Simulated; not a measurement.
Energy ranking of NaGa4 structures

Level of theory: DFT PBE, scalar-relativistic, plane waves, PAW. Settings: cutoff 420 eV, Γ-centred meshes no coarser than 0.19 Å⁻¹ for metals and 0.3 Å⁻¹ for insulators (2π included), Gaussian smearing.

Temperature and zero-point effects are left out. Larger cells and other orderings weren't all tried, so the list isn't exhaustive. The k mesh leaves about 4 meV/atom of noise in metals. No run is spin-polarised.

```
#                            started from       space group  atoms  V (Å³/atom)  ΔE (meV/atom)  gap on mesh (eV)
1                           database cell  I4/mmm (No. 139)      5         20.7              0              0.00
2  sites of a reported SiF4 cell, changed   Im-3m (No. 229)      5         24.8            573              0.00
```

The lowest structure: Space group I4/mmm (No. 139), tetragonal, a = 4.273 Å, c = 11.336 Å. Na has 8 Ga at 3.27 Å and 8 Ga at 3.55 Å; around Ga on Wyckoff site e (2 atoms of the primitive cell) lie 5 Ga at 2.51–2.66 Å and 4 Na at 3.27 Å; around Ga on Wyckoff site d (2 atoms of the primitive cell) lie 4 Ga at 2.66 Å and 4 Ga at 3.02 Å. Its energy against the elements is -0.14 eV/atom. Formation energies are uncorrected and refer to the lowest elemental structures computed at the same level.

```cif
data_structure
_symmetry_space_group_name_H-M 'I4/mmm'
_symmetry_Int_Tables_number 139
_cell_length_a 4.2731
_cell_length_b 4.2731
_cell_length_c 11.3360
_cell_angle_alpha 90.000
_cell_angle_beta 90.000
_cell_angle_gamma 90.000
_cell_volume 206.99
loop_
_atom_site_label
_atom_site_type_symbol
_atom_site_symmetry_multiplicity
_atom_site_Wyckoff_symbol
_atom_site_fract_x
_atom_site_fract_y
_atom_site_fract_z
_atom_site_occupancy
Na1 Na 2 a 0.00000 0.00000 0.00000 1
Ga1 Ga 4 e 0.00000 0.00000 0.38929 1
Ga2 Ga 4 d 0.00000 0.50000 0.25000 1
```

The second: Space group Im-3m (No. 229), cubic, a = 6.283 Å. Na is coordinated by 8 Ga at 2.72 Å; around Ga lie 2 Na at 2.72 Å and 6 Ga at 3.14 Å.

Run times: 7 of the runs behind this took 2.2 s to 5.4 min of wall time each (median 2.5 min), on one thread of Arm Neoverse N1 (where recorded). Launch command of the longest: `dft run input.yaml --threads 1 --pin off --max-ram 2560MiB --backend cpu --events-out ev --progress --plain --runs-dir out`. Some hosts were shared, and the program was a development build.
